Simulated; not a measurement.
Crystal: InP.

```xyz
4
Lattice="4.1681 0.0000 0.0000 -2.0841 3.6097 0.0000 0.0000 0.0000 6.8400" Properties=species:S:1:pos:R:3 pbc="T T T"
In    0.0000    2.4065    0.0013
In    2.0841    1.2032    3.4213
P     0.0000    2.4065    2.5637
P     2.0841    1.2032    5.9837
```

Measurements of this composition are mostly on another form, of space group No. 216.

Base run:

```yaml
Program: an electronic-structure code
Functional: PBEsol
Potentials_or_basis: all-electron PAW datasets made for the crystal
Cutoff: 240 eV (chosen from the basis error)
k_mesh: 7 × 7 × 4
Occupations: fermi-dirac, width 0.05 eV
Spin: no spin polarisation
```

Its results: band gap on the k mesh 0.56 eV, direct; pressure -0.9 GPa.

After a change of settings the same cell gave: band gap on the k mesh 1.10 eV, direct; pressure 0.5 GPa. Which change was it?
A. potentials or basis from all-electron PAW datasets made for the crystal to all-electron LAPW, scalar-relativistic; cutoff from 240 eV (chosen from the basis error) to 220 eV (chosen from the basis error)
B. potentials or basis from all-electron PAW datasets made for the crystal to all-electron LAPW, non-relativistic; cutoff from 240 eV (chosen from the basis error) to 220 eV (chosen from the basis error)
C. potentials or basis from all-electron PAW datasets made for the crystal to all-electron LAPW, inner shells corrected to Dirac's equation; cutoff from 240 eV (chosen from the basis error) to 220 eV (chosen from the basis error)

B.

Caveats: spin-orbit coupling is left out, which moves the levels of the heavy elements; relativity is left out, which matters for the heavier elements (some runs).

The runs don't all hold the same shells in valence.

Cost: 4 timed runs behind this (PBEsol band structure; inputs of 4 atoms) took 51 to 59 s of wall time each, on 2 threads of Intel Xeon at 2.5 GHz (Skylake/Cascade Lake). Launch command: `dft run input.yaml --threads 2 --pin off --max-ram 8192MiB --backend cpu --events-out ev --progress --plain --runs-dir out`. The hosts were shared with other jobs. The program was a development build.
